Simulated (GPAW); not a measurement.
# Bi2Te2Se (R-3m) in GPAW: single point with PBE

Aim: the single point of Bi2Te2Se with PBE.

All numbers are computed with GPAW 26.7.0; they aren't measurements. Logs are shortened: lines on timing, memory, paths and dates and some standing lists are left out, and cuts for length are marked. The log counts tension as positive stress, the text compression.

## 1. Starting point

The structure is trigonal, space group R-3m (No. 166). Conventional cell: a = 4.322 Å, b = 4.322 Å, c = 31.757 Å, α = 90.00°, β = 90.00°, γ = 120.00°. Bi (site symmetry 3m) is surrounded by 3 Te at 3.05 Å and 3 Se at 3.11 Å. Te (site symmetry 3m) is surrounded by 3 Bi at 3.05 Å. Se (site symmetry -3m) is surrounded by 6 Bi at 3.11 Å.

The cell is a database's computed one.

## 2. Single point, PBE

The input, run.py:

```python
from ase import Atoms
from ase.dft.bandgap import bandgap
from ase.io import write
from ase.units import GPa
from gpaw import GPAW, PW

atoms = Atoms(['Bi', 'Bi', 'Te', 'Te', 'Se'],
              cell=[[2.1609687617, 1.2476358963, 10.5855712543],
                    [-2.1609687617, 1.2476358963, 10.5855712543],
                    [0.0, -2.4952717926, 10.5855712543]],
              scaled_positions=[[0.39172124, 0.39172124, 0.39172124],
                                [0.60827876, 0.60827876, 0.60827876],
                                [0.78040487, 0.78040487, 0.78040487],
                                [0.21959513, 0.21959513, 0.21959513],
                                [0.0, 0.0, 0.0]],
              pbc=True)

calc = GPAW(mode=PW(450),
            xc='PBE',
            kpts={'size': (6, 6, 6), 'gamma': True},
            occupations={'name': 'fermi-dirac', 'width': 0.05},
            nbands=39,
            maxiter=120,
            txt='gpaw.txt')
atoms.calc = calc
energy = atoms.get_potential_energy()
forces = atoms.get_forces()
stress = atoms.get_stress()
calc.write('gs.gpw')
write('result.traj', atoms)
print(f'Energy: {energy:.6f} eV')
print('Forces (eV/A):')
print(forces.round(4))
print('Stress (GPa):', (stress / GPa).round(3))
print('Fermi level:', round(calc.get_fermi_level(), 4), 'eV')
print(f'Gap: {bandgap(calc)[0]:.4f} eV, direct: {bandgap(calc, direct=True)[0]:.4f} eV')
```

Potentials or basis: GPAW PAW data sets (gpaw-data 1.2.1), pw.

Run with:

```
> OMP_NUM_THREADS=1 python run.py
```

gpaw.txt:

```text
__  _  _
 | _ |_)|_||  |
 |__||  | ||/\| - 26.7.0

Input parameters:
  mode=PW(ecut=450.00000000000006),
  kpts=MonkhorstPack(size=(6, 6, 6), gamma=True),
  maxiter=120,
  nbands=39,
  occupations=Occupations(name='fermi-dirac', width=0.05),
  xc=XC(name='PBE')

Diagonalizing LCAO Hamiltonian
Converting LCAO to pw mode

       Te

       Bi

       Bi

       Te

       Se

Atoms  # Å, Bohr magnetons
|   | symbol |        x |         y |         z |    initial magnetic moments |
|---|--------|----------|-----------|-----------|-----------------------------|
| 0 |     Bi | 0.000000 |  0.000000 | 12.439779 | ( 0.0000,  0.0000,  0.0000) |
| 1 |     Bi | 0.000000 |  0.000000 | 19.316934 | ( 0.0000,  0.0000,  0.0000) |
| 2 |     Te | 0.000000 | -0.000000 | 24.783094 | ( 0.0000,  0.0000,  0.0000) |
| 3 |     Te | 0.000000 | -0.000000 |  6.973620 | ( 0.0000,  0.0000,  0.0000) |
| 4 |     Se | 0.000000 |  0.000000 |  0.000000 | ( 0.0000,  0.0000,  0.0000) |

Unit cell  # Å
| periodic |         x |         y |         z |   lengths |    angles |
|----------|-----------|-----------|-----------|-----------|-----------|
|      yes |  2.160969 |  1.247636 | 10.585571 | 10.875693 | 22.921560 |
|      yes | -2.160969 |  1.247636 | 10.585571 | 10.875693 | 22.921560 |
|      yes |  0.000000 | -2.495272 | 10.585571 | 10.875693 | 22.921560 |

Number of symmetries: 12
Symmetry operations  # r_c * U_cc + t_c -> r_c
|    | kind |            matrix            |
|----|------|------------------------------|
|  0 |  E   |  1, 0, 0,  0, 1, 0,  0, 0, 1 |
|  1 |  σ   |  1, 0, 0,  0, 0, 1,  0, 1, 0 |
|  2 |  σ   |  0, 1, 0,  1, 0, 0,  0, 0, 1 |
|  3 |  C3  |  0, 1, 0,  0, 0, 1,  1, 0, 0 |
|  4 |  C3  |  0, 0, 1,  1, 0, 0,  0, 1, 0 |
|  5 |  σ   |  0, 0, 1,  0, 1, 0,  1, 0, 0 |
|  6 |  C2  |  0, 0,-1,  0,-1, 0, -1, 0, 0 |
|  7 |  S6  |  0, 0,-1, -1, 0, 0,  0,-1, 0 |
|  8 |  S6  |  0,-1, 0,  0, 0,-1, -1, 0, 0 |
|  9 |  C2  |  0,-1, 0, -1, 0, 0,  0, 0,-1 |
| 10 |  C2  | -1, 0, 0,  0, 0,-1,  0,-1, 0 |
| 11 |  i   | -1, 0, 0,  0,-1, 0,  0, 0,-1 |

BZ-sampling:
  Number of BZ points: 216
  Number of IBZ points: 32

  Monkhorst-Pack size: [6, 6, 6]
  Monkhorst-Pack shift: [0.08333333333333333, 0.08333333333333333, 0.08333333333333333]

K-points  # in reciprocal-cell coordinates
|     |                                coordinates |     weight |
|-----|--------------------------------------------|------------|
|   0 | (  0.00000000,   0.00000000,   0.00000000) | 0.00462963 |
|   1 | (  0.16666667,   0.00000000,  -0.16666667) | 0.02777778 |
|   2 | (  0.16666667,   0.00000000,   0.00000000) | 0.02777778 |
|   3 | (  0.16666667,   0.16666667,  -0.16666667) | 0.02777778 |
|   4 | (  0.16666667,   0.16666667,   0.00000000) | 0.02777778 |
|   5 | (  0.16666667,   0.16666667,   0.16666667) | 0.00925926 |
|   6 | (  0.33333333,  -0.16666667,  -0.16666667) | 0.02777778 |
|   7 | (  0.33333333,   0.00000000,  -0.33333333) | 0.02777778 |
|   8 | (  0.33333333,   0.00000000,  -0.16666667) | 0.05555556 |
|   9 | (  0.33333333,   0.00000000,   0.00000000) | 0.02777778 |
| ... |                                            |            |
|  31 | (  0.50000000,   0.50000000,   0.50000000) | 0.00462963 |

Plane wave coefficients: 3738
Cutoff: 450.00000000000006 eV

Spin-components: 1 (collinear spins)
Bands:           39
Projectors:      27
Spin-degeneracy: 2
Datatype:        complex128

Parallelization:
  kpt:    1
  domain: 1
  band:   1

Density:
  Valence electrons: 48.0
  Components: 1
  Grid points: [54 54 54]
  Charge: 0.0  # |e|

Potential:
  Grid points: [54 54 54]

species:
  Bi:
    name:    Bismuth
    Z:       83.0
    valence: 15
    core:    68
    charge:  0.0  # [|e|]
    compensation charges:
      type: gauss
      rc: 0.38  # [Å]
      lmax: 2
    cutoffs:
      filter: 2.23  # [Å]
      core: 2.33  # [Å]
    projectors
    | kind |    occ | energy [eV] | rcut [Å] |
    |------|--------|-------------|----------|
    |   6s |  2.000 |     -14.385 |    1.286 |
    |   6p |  3.000 |      -4.580 |    1.275 |
    |   5d | 10.000 |     -27.119 |    1.349 |
    |    s |        |      12.827 |    1.286 |
    |    p |        |      22.631 |    1.275 |
    |    d |        |       0.093 |    1.349 |

    Using partial waves for Bi as LCAO basis

  Te:
    name:    Tellurium
    Z:       52.0
    valence: 6
    core:    46
    charge:  0.0  # [|e|]
    compensation charges:
      type: gauss
      rc: 0.36  # [Å]
      lmax: 2
    cutoffs:
      filter: 2.09  # [Å]
      core: 3.17  # [Å]
    projectors
    | kind |    occ | energy [eV] | rcut [Å] |
    |------|--------|-------------|----------|
    |   5s |  2.000 |     -15.089 |    1.180 |
    |   5p |  4.000 |      -5.955 |    1.196 |
    |    s |        |      12.123 |    1.180 |
    |    p |        |      21.256 |    1.196 |
    |    d |        |       0.000 |    1.238 |

    Using partial waves for Te as LCAO basis

  Se:
    name:    Selenium
    Z:       34.0
    valence: 6
    core:    28
    charge:  0.0  # [|e|]
    compensation charges:
      type: gauss
      rc: 0.27  # [Å]
      lmax: 2
    cutoffs:
      filter: 1.77  # [Å]
      core: 2.67  # [Å]
    projectors
    | kind |    occ | energy [eV] | rcut [Å] |
    |------|--------|-------------|----------|
    |   4s |  2.000 |     -17.277 |    0.847 |
    |   4p |  4.000 |      -6.512 |    1.005 |
    |    s |        |       9.935 |    0.847 |
    |    p |        |      20.699 |    1.005 |
    |    d |        |       0.000 |    0.847 |

    Using partial waves for Se as LCAO basis

Reference energy: -1605381.664903  # eV

eigensolver:
  PPCG
  Converge bands: occupied
  niter=2

density mixing:
  MSR1-Mixer
  Pratt-step length: 0.05
  Maximum mixing coefficient: 0.75
  Old densities: 10
  SVD Regularization: 0.005
  Good broyden scale: 1.0
  Trust region scale: 1.0
  Backstep threshold: 4.0
  History deletion threshold: 6.0
  Fourier metric: weight=20.0, sigma=0.015

occupation numbers:
  Fermi-Dirac:
    width: 0.0500  # eV

poisson solver:
  ecut: 3600.0000000000005  # eV

xc functional:
  name: PBE with 2 nearest neighbor stencil

convergence criteria:
- Maximum [total energy] change in last 3 cyles: 0.0005 eV / valence electron
- Maximum integral of absolute [dens]ity change: 0.0001 electrons / valence electron
- Maximum integral of absolute [eigenst]ate change: 4e-08 eV^2 / valence electron
maximum number of iterations: 120

SCF iterations
|iter     | |      energy | eigst |  dens |
|---------|-|-------------|-------|-------|
|iter:   1| |  -21.057009 | -0.05 |       |
|iter:   2| |  -21.011705 | -2.01 | -1.25 |
|iter:   3| |  -20.944660 | -2.42 | -1.31 |
|iter:   4| |  -20.740619 | -2.98 | -1.50 |
|iter:   5| |  -20.724052 | -3.65 | -1.84 |
|iter:   6| |  -20.725068c| -4.19 | -2.28 |
|iter:   7| |  -20.725177c| -5.42 | -3.32 |
|iter:   8| |  -20.725208c| -5.81 | -3.72 |
|iter:   9| |  -20.725209c| -7.00 | -4.48c|
|iter:  10| |  -20.725209c| -7.88c| -4.85c|

Converged in 10 steps
Energy contributions relative to reference atoms: (reference = -1605381.664903)

Energy contributions:
  Kinetic:          57.527193
  Coulomb:         -55.934790
  Zero:             -2.743348
  External:          0.000000
  Xc:              -19.574211
  Entropy:          -0.000107
  Spinorbit:         0.000000
  ----------------------------
  Free energy:     -20.725262
  Extrapolated:    -20.725209

dipole moment: (-0.000000, -0.000000, -116.905124)  # |e|*Ang

Fermi level: 5.151
Eigenvalues  # (at kpt = [0.000, 0.000, 0.000])
| band index |      eig [eV] | occ [0-2] |
|------------|---------------|-----------|
|          0 |       -18.137 |     2.000 |
|        ... |               |           |
|         16 |         3.173 |     2.000 |
|         17 |         3.173 |     2.000 |
|         18 |         3.215 |     2.000 |
|         19 |         3.867 |     2.000 |
|         20 |         3.867 |     2.000 |
|         21 |         4.263 |     2.000 |
[... 8 lines left out ...]
|         30 |        10.763 |     0.000 |
|         31 |        11.438 |     0.000 |
|        ... |               |           |
|         38 |        13.121 |     0.000 |

Gap: 0.447 eV
Transition (v -> c):
  (s=0, k=0, n=23, [0.00, 0.00, 0.00]) -> (s=0, k=0, n=24, [0.00, 0.00, 0.00])
No difference between direct/indirect transitions

Forces  # eV/Ang
|        x |        y |        z |
|----------|----------|----------|
|  0.00000 | -0.00000 | -0.04958 |  # Bi   0
|  0.00000 |  0.00000 |  0.04958 |  # Bi   1
|  0.00000 |  0.00000 |  0.12483 |  # Te   2
|  0.00000 | -0.00000 | -0.12483 |  # Te   3
| -0.00000 |  0.00000 |  0.00000 |  # Se   4

Stress tensor  # eV/Ang^3
|         x |         y |         z |
|-----------|-----------|-----------|
| -0.003244 |  0.000000 |  0.000000 |
|  0.000000 | -0.003244 |  0.000000 |
|  0.000000 |  0.000000 | -0.003003 |

# Writing to gs.gpw (mode='')
```

Wall time 5.8 min (1 thread of Intel Xeon Platinum 8259CL at 2.50GHz (Skylake/Cascade Lake), shared host); peak memory 0.5 GiB.

Results:

```
Free energy            : -20.7253 eV
Pressure               : 0.5 GPa
Largest force          : 0.125 eV/Å
Band gap on the k mesh : 0.45 eV, direct
```

Forces on the atoms (eV/Å):
```
Bi   0.000  0.000 -0.050
Bi   0.000  0.000  0.050
Te   0.000  0.000  0.125
Te   0.000  0.000 -0.125
Se   0.000  0.000  0.000
```

Caveat: the cutoff is short for stress and forces, so pressures can be off by a GPa or more; spin-orbit coupling is left out, which as a rule narrows the gap of such compounds by several tenths of an eV; the program warned that so skewed a cell can give wrong results. A k mesh can miss the band edges.
